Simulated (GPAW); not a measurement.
The system is TlBi2.

```
Bi Tl
1.0
     5.70866    0.00000    0.00000
    -2.85433    4.94385    0.00000
     0.00000    0.00000    3.39376
Bi Tl
2 1
Direct
  0.33333 0.66667 0.50000
  0.66667 0.33333 0.50000
  0.00000 0.00000 0.00000
```

The cell is a database's computed one.

Program: GPAW 26.7.0. Alike in all runs: task band structure; cell as given; cutoff (eV) 600; smearing fermi-dirac 0.05 eV.

Question: Order these runs on this cell by their pressure, lowest first.
A. level PBEsol; potentials or basis PAW data sets generated in the run's folder for this functional, pw; spin SOC, no magnetisation; k mesh 5 × 5 × 6; band points 60; spin axis theta (degrees) 90; spin axis phi (degrees) 45; soc after scf second variation
B. level RPBE; potentials or basis the program's PAW data sets (release 1.2.1) made for this functional, pw; spin off; k mesh 6 × 6 × 8; band points 80
C. level BLYP; potentials or basis PAW data sets generated in the run's folder for this functional, pw; spin off; k mesh 6 × 6 × 8; band points 100; eigensolver davidson

Answer: A (-2.1 GPa), B (2.2 GPa), C (4.3 GPa).

Caveats: spin-orbit coupling was added after a scalar SCF, so levels and gaps hold it while energy, forces, pressure and moments don't (some runs).

Runs at the PBE level aren't shown here.

Wall-clock times with 3 atoms in the input: PBEsol band structure, 2.1 min on one thread of Arm Neoverse V2; RPBE band structure, 3 min on one thread of Arm Neoverse V2; BLYP band structure, 4.3 min on one thread of Arm Neoverse V1. This isn't a like-for-like benchmark. The hosts were shared with other jobs.
